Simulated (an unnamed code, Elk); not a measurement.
YbN: computed DOS

```cif
data_structure
_symmetry_space_group_name_H-M 'P 1'
_symmetry_Int_Tables_number 1
_cell_length_a 3.4842
_cell_length_b 3.4842
_cell_length_c 3.4842
_cell_angle_alpha 60.000
_cell_angle_beta 60.000
_cell_angle_gamma 60.000
_cell_volume 29.91
loop_
_atom_site_label
_atom_site_type_symbol
_atom_site_fract_x
_atom_site_fract_y
_atom_site_fract_z
_atom_site_occupancy
Yb1 Yb 0.00000 0.00000 0.00000 1
N1 N 0.50000 0.50000 0.50000 1
```

The runs use the primitive cell with vectors (0.000, 2.464, 2.464), (2.464, 0.000, 2.464), (2.464, 2.464, 0.000) Å, to which the k mesh refers.

The cell is the one relaxed in the Materials Project (mp-1066), not relaxed further here; entries there can be hypothetical.

Semilocal functionals without a Hubbard term describe localised f shells poorly; where the shell is localised, the real material differs.

Runs of this kind can end on a higher state of the open shell or of the magnetic order, so this needn't be the ground state of the method.

Spin–orbit coupling is left out, though it moves levels of the heavy atoms by tenths of an eV or more.

Method: DFT, PBE, all-electron APW+lo, Dirac cores, scalar-relativistic bands (Elk 11.2.3 with local patches).

Numerical set-up: a Γ-centred 10×10×10 k mesh, Fermi–Dirac smearing of 0.0816 eV, R·Kmax = 8 on the mean sphere radius, lmax = 10, spin-polarised from start moments N2 up, ending with a cell moment of 0.35 μB; the unnamed code's LAPW agrees with Elk's plain run of this crystal in finding no gap and within 0.2 μB a magnetic atom in the moment (where the two part, Elk's levels and gaps are left out).

States per eV and cell, averaged over 0.6 eV, from -12.5 to 6.4 eV, with energies (bin centres) from the Fermi level; empty bins are left out. The partial columns, the largest 3 alone, are parts inside the muffin-tin spheres by angular momentum, or the part between the spheres (interstitial), summed over atoms of an element and both spins.

| E (eV) | spin-up | spin-down | Yb f | interstitial | N p |
| --- | --- | --- | --- | --- | --- |
| -12.3 | 0.93 | 0.79 | 0.01 | 0.43 | 0.00 |
| -11.7 | 0.70 | 0.85 | 0.01 | 0.37 | 0.00 |
| -11.1 | 0.00 | 0.02 | 0.00 | 0.00 | 0.00 |
| -4.2 | 0.03 | 0.02 | 0.00 | 0.03 | 0.02 |
| -3.6 | 0.31 | 0.28 | 0.01 | 0.27 | 0.21 |
| -3.0 | 0.69 | 0.67 | 0.05 | 0.57 | 0.51 |
| -2.4 | 0.52 | 0.54 | 0.07 | 0.41 | 0.42 |
| -1.9 | 2.21 | 1.66 | 0.52 | 1.19 | 1.66 |
| -1.3 | 1.42 | 2.01 | 0.93 | 0.89 | 1.31 |
| -0.7 | 9.08 | 4.69 | 13.36 | 0.22 | 0.11 |
| -0.1 | 2.77 | 6.85 | 8.62 | 0.36 | 0.48 |
| 0.5 | 0.25 | 0.55 | 0.46 | 0.10 | 0.20 |
| 1.0 | 0.01 | 0.02 | 0.01 | 0.00 | 0.01 |
| 1.6 | 0.04 | 0.03 | 0.00 | 0.03 | 0.01 |
| 2.2 | 0.10 | 0.10 | 0.01 | 0.09 | 0.02 |
| 2.8 | 0.16 | 0.16 | 0.01 | 0.14 | 0.03 |
| 3.3 | 0.24 | 0.23 | 0.02 | 0.20 | 0.05 |
| 3.9 | 0.38 | 0.38 | 0.03 | 0.31 | 0.08 |
| 4.5 | 0.48 | 0.48 | 0.03 | 0.39 | 0.12 |
| 5.1 | 0.46 | 0.47 | 0.02 | 0.36 | 0.10 |
| 5.7 | 0.51 | 0.49 | 0.02 | 0.37 | 0.12 |
| 6.2 | 0.87 | 0.84 | 0.03 | 0.59 | 0.26 |

Problem. Which of the resolved shells contributes most within 0.3 eV of the Fermi level?

Solution. Yb f, with 81 % of all states there; N p follows with 10 %.

Problem. Where is the centre of the filled Yb f states between -15 eV and the top of the filled states?

Solution. -0.58 eV from the Fermi level.

Wall-clock times with 2 atoms in the input: unnamed code, 2.6 min on one thread (processor not recorded). The times give a sense of scale. Some hosts were shared with other jobs. The unnamed code was a development build.
